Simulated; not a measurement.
# What strain does to PdCl2 (P2_1/c)

A 6-atom cell of PdCl2 (P2_1/c) from a materials database, relaxed with r2SCAN+rVV10. The symmetry is P2_1/c (No. 14, monoclinic); conventional cell a = 5.514 Å, b = 3.836 Å, c = 6.455 Å, β = 107.7°, 21.68 Å³ an atom. Around Pd lie 4 Cl at 2.31–2.32 Å; around Cl lie 2 Pd at 2.31–2.32 Å.

The axes x, y and z are those of this cell:
```xyz
6
Lattice="5.5138 0.0000 -0.0220 0.0000 3.8359 0.0000 -1.9335 0.0000 6.1582" Properties=species:S:1:pos:R:3 pbc="T T T"
Pd   -0.9667    0.0000    3.0791
Pd    0.0000    1.9179    0.0000
Cl    0.8121    0.9311    1.9307
Cl    3.7349    2.8490    1.1265
Cl    2.7682    2.9048    4.2056
Cl   -0.1546    0.9869    5.0098
```

Unstrained: With PBE the valence top lies at Y₂ and the conduction bottom at k = (0.365, 0, -0.396), 0.526 eV higher; the smallest vertical gap, at Γ–A (0.70 of the way from Γ), is 0.896 eV. With r2SCAN the valence top lies at Y₂ and the conduction bottom at k = (0.365, 0, -0.396), 0.788 eV higher; the smallest vertical gap, at Γ–A (0.70 of the way from Γ), is 1.165 eV. The HSE06 gap is indirect, 2.088 eV (Y₂ to k = (0.365, 0, -0.396)), below the direct gap of 2.491 eV at Γ–A (0.70 of the way from Γ). Meshes: PBE 6×6×4, r2SCAN 6×6×4, HSE06 4×4×2. Strains are changes of length per length, and xy shears are angles. After each strain the atoms were relaxed again with r2SCAN+rVV10 in this cell and within any symmetry left, so distortions that break it or need a larger cell weren't tested; points keep the names that they have in the unstrained zone. Calculated for a static, non-magnetic cell.

Changes of the least gap in eV (an overlap counts as a negative gap):
```tsv
strain	volume change (%)	space group	PBE	r2SCAN	HSE06
epitaxial +5.25 % in the xy plane, free normal strain -2.49 %	+8.0	P2_1/c	+0.081	+0.082	+0.111
xy shear, engineering strain (angle) -3.7 %	0.0	P-1	+0.001	+0.001	+0.002
biaxial +5.21 % in x and y, z held	+10.7	P2_1/c	+0.076	+0.079	+0.110
```

Epitaxial +5.25 % in the xy plane, free normal strain -2.49 %. HSE06: the gap goes from 2.088 to 2.199 eV (+0.111 eV); the edges go from Y₂ → (0.365, 0, -0.396) to Y₂ → (0.380, 0, -0.401). Stress change with PBE, compression positive: xx -1.27, yy -1.15, zz -0.38, xz -0.35 GPa.

Xy shear, engineering strain (angle) -3.7 %. HSE06: the gap goes from 2.088 to 2.090 eV (+0.002 eV); the edges go from Y₂ → (0.365, 0, -0.396) to Y₂ → (0.365, 0.010, -0.396). Stress change with PBE, compression positive: xx +0.11, yy +0.04, zz +0.08, xy +0.43, yz -0.02 GPa.

Biaxial +5.21 % in x and y, z held. HSE06: the gap goes from 2.088 to 2.198 eV (+0.110 eV); the edges go from Y₂ → (0.365, 0, -0.396) to Y₂ → (0.359, 0, -0.396). Stress change with PBE, compression positive: xx -1.74, yy -1.77, zz -2.23, xz +0.22 GPa.

Spin-orbit coupling is left out.

Where an edge lies off the special points, it is a point of the mesh or the k point where a search put PBE's edge or least direct gap, reused for the other functionals, whose own edges may lie a little apart.

Coordinates of k points refer to the reciprocal vectors of the primitive cell of the runs.

The meshes of the hybrids are coarse, so their gaps aren't converged to the digits shown.

Wall times with 6 atoms in the input: PBE single point (4 runs), 6 to 9.5 s each; r2SCAN single point (4 runs), 17 to 22 s each; HSE06 single point (4 runs), 96 s to 2.5 min each. They ran on 4 threads of Arm Neoverse V1. Launch command: `dft run input.yaml --threads 4 --pin off --max-ram 4608MiB --backend cpu --events-out ev --progress --plain --runs-dir out`. Each time covers all that its run computed. The hosts were shared, so the times are rough. The program was a development build.
